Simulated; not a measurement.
Input and command of a plane-wave DFT calculation:

```yaml
crystal:
  lattice:
    - [5.3625635618, 0.0, 0.0]
    - [-2.6812817809, 4.644116274, 0.0]
    - [0.0, 0.0, 4.6197904111]
  atoms:
    - { symbol: Rh, position: [0.5, 0.0, 0.0] }
    - { symbol: Rh, position: [0.5, 0.5, 0.0] }
    - { symbol: Rh, position: [0.0, 0.5, 0.0] }
    - { symbol: Pb, position: [0.3333333333, 0.6666666667, 0.5] }
    - { symbol: Pb, position: [0.6666666667, 0.3333333333, 0.5] }
    - { symbol: Pb, position: [0.0, 0.0, 0.0] }
basis:
  ecutwfc: 500
kpoints:
  mp_grid: { grid: [6, 6, 8] }
hamiltonian:
  xc: r2scan
scf:
  occupations: { method: gaussian, width: 0.1 }
output:
  forces: true
  stress: true
  eigenvalues: true
relax:
  adjacent_minimum: "off"
  f_tol: 0.008
  max_steps: 40
  cell: { stress_tol: 0.015, fix: [a, b, gamma] }
```

```bash
dft run input.yaml --threads 1 --pin off --max-ram 2560MiB --backend cpu --events-out ev --progress --plain --runs-dir out
```

Processor: Intel(R) Xeon(R) 6975P-C (Granite Rapids), 1 thread, on a host shared with other jobs.

**Question.** Estimate time, memory and problem size.

**Answer.** About 73 s on 1 thread of Intel(R) Xeon(R) 6975P-C (Granite Rapids), on a shared host, peak memory 0.82 GiB. It solves 56 bands at 35 k points (the mesh reduced by symmetry) with about 2909 plane waves (on the last cell), in 28 SCF iterations over 5 ionic steps.
